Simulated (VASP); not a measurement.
Runs of VASP 6.6.1 on ZrPbO3. It takes space group Pm-3m (No. 221, cubic). Conventional cell: a = 4.142 Å, b = 4.142 Å, c = 4.142 Å, α = 90.00°, β = 90.00°, γ = 90.00°. Around Zr (site symmetry m-3m) lie 6 O at 2.07 Å. Pb (site symmetry m-3m) has 12 O at 2.93 Å as nearest neighbours. O (site symmetry 4/mmm) is surrounded by 2 Zr at 2.07 Å. The cell is a database's computed one.

| level | potentials or basis | k mesh | cutoff (eV) | smearing | gap on the mesh (eV) | pressure (GPa) |
| --- | --- | --- | --- | --- | --- | --- |
| PBEsol | VASP PAW PBE potentials, release 64 (Zr_sv, Pb_d, O) | 10 × 10 × 10 | 520 | gaussian 0.02 eV | 2.33 | 0.1 |
| r2SCAN | VASP PAW PBE potentials, release 64 (Zr_sv, Pb_d, O) | 6 × 6 × 6 | 520 | gaussian 0.02 eV | (a) | 2.5 |
| PBEsol | VASP PAW PBE potentials, release 64 (Zr_sv, Pb_d, O_h) | 6 × 6 × 6 | 900 | gaussian 0.02 eV | 2.33 | -0.2 |
| PBEsol | VASP PAW PBE potentials, release 64 (Zr_sv, Pb_d, O) | 6 × 6 × 6 | 700 | gaussian 0.02 eV | 2.33 | 0.0 |
| PBEsol | VASP PAW PBE potentials, release 64 (Zr_sv, Pb_d, O) | 6 × 6 × 6 | 520 | gaussian 0.5 eV | 2.33 | 0.1 |

Alike in all rows: task single point; no spin polarisation; cell as given.

Problem. Estimate the missing entries.

Solution. (a) 2.89.

Caveats: the PAW data sets were made with another functional, which shifts forces and pressure a little; spin-orbit coupling is left out, which as a rule narrows the gap of such compounds by several tenths of an eV; the cutoff is under 1.25 times the usual one of these potentials, so pressure, stress and relaxed cells hold a basis-set (Pulay) error (some runs).

A k mesh can miss the band edges, and the runs leave out spin-orbit coupling on Pb, Zr.

Wall times with 5 atoms in the input: PBEsol single point (4 runs), 22 to 65 s each; r2SCAN single point, 92 s. They ran on one MPI rank of Intel Xeon Platinum 8488C (Sapphire Rapids). Launch command: `mpirun -np 1 vasp_std > vasp.out`. This isn't a like-for-like benchmark. The hosts were shared with other jobs.
